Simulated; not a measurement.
# Ga2AsP: a vibration from a frozen displacement

Theory: DFT PBEsol, scalar-relativistic, plane waves, PAW. Settings: plane waves to 420 eV, k-mesh 12×12×12 (Γ-centred), Gaussian smearing 0.05 eV. No spin polarisation. Energies are free energies at this smearing, counted from the undisturbed cell; pressure is positive in compression.

Zero of the scan (as given, not relaxed at this level; it stands at -0.4 GPa, and it needn't be the usual structure):

```
CELL_PARAMETERS angstrom
1.96511 1.13456 6.41726
-1.96511 1.13456 6.41726
0.00000 -2.26911 6.41726
ATOMIC_POSITIONS crystal
Ga 0.99756 0.99756 0.99756
Ga 0.50249 0.50249 0.50249
P 0.62502 0.62502 0.62502
As 0.12493 0.12493 0.12493
```

Atom 1 (Ga) is moved by x along the Cartesian unit vector (1.000, 0.000, 0.000); the cell and all other atoms stay fixed. The cell's volume is 85.84 Å³; the moved atoms weigh 69.723 u together and the others 175.618 u. Some rows repeat others by symmetry and weren't run.

| x (Å) | ΔE (meV/cell) | total force on the moved atoms along the move (eV/Å) | pressure (GPa) |
| --- | --- | --- | --- |
| -0.4500 | 936.59 | 4.4082 | 3.1888 |
| -0.4050 | 750.13 | 3.8833 | 2.4730 |
| -0.3600 | 586.69 | 3.3850 | 1.8451 |
| -0.3150 | 445.13 | 2.9104 | 1.3014 |
| -0.2700 | 324.45 | 2.4563 | 0.8382 |
| -0.2250 | 223.80 | 2.0200 | 0.4526 |
| -0.1800 | 142.43 | 1.5983 | 0.1412 |
| -0.1350 | 79.77 | 1.1884 | -0.0982 |
| -0.0900 | 35.34 | 0.7874 | -0.2676 |
| 0.0000 | 0.00 | 0.0000 | -0.4024 |
| 0.0900 | 35.34 | -0.7874 | -0.2676 |
| 0.1350 | 79.77 | -1.1884 | -0.0982 |
| 0.1800 | 142.43 | -1.5983 | 0.1412 |
| 0.2250 | 223.80 | -2.0200 | 0.4526 |
| 0.2700 | 324.45 | -2.4563 | 0.8382 |
| 0.3150 | 445.13 | -2.9104 | 1.3014 |
| 0.3600 | 586.69 | -3.3850 | 1.8451 |
| 0.4050 | 750.13 | -3.8833 | 2.4730 |
| 0.4500 | 936.59 | -4.4082 | 3.1888 |

Task: What frequency belongs to this motion?

Result: The force constant is k = −dF/dx = 8.749 eV/Å², from the parabola through x = -0.0900, 0 and 0.0900. In every cell the moved atoms swing against the rest, so the mass is μ = m₁m₂/(m₁ + m₂) = 49.909 u, and ν̃ = 521.5 cm⁻¹ × √(|k|/μ) = 218 cm⁻¹. The pattern needn't be a normal mode: ν̃² is then a weighted mean of the squared nonzero frequencies at the zone centre of this cell, taken without macroscopic field, so it lies between the lowest and the highest of them.

Task: How far does the harmonic law reach?

Result: At x = -0.450 Å, kx²/2 = 885.83 meV against the computed 936.59 meV (+5.7 %): the well is still close to harmonic there.

Task: The pressure changes with x². What does that say about the frequency under compression?

Result: With E = k(V)x²/2, k ∝ V^(−2γ) and x scaling with the cell as V^(1/3), P − P0 = −∂E/∂V = (2γ − 2/3) ΔE/V. At x = 0.1350 Å, V(P − P0) = 85.84 × 0.30414 / 160.2 eV = 162.96 meV and ΔE = 79.77 meV, so γ = 1/3 + V(P − P0)/(2ΔE) = 1.35. This is the Grüneisen parameter of the motion under uniform scaling of the cell: shrinking the cell evenly by 1 % in volume raises the frequency by about 1.35 %.

Timing: 10 of the runs behind this (PBEsol single point; inputs of 4 atoms) took 46 s to 2.8 min of wall time each (median 1.9 min), on 1 to 2 threads of Arm Neoverse V1 or Intel Xeon at 2.7 GHz. Launch command of the longest: `dft run input.yaml --threads 2 --pin off --max-ram 5120MiB --backend cpu --events-out ev --progress --plain --runs-dir out`. The hosts were shared with other jobs. The program was a development build.
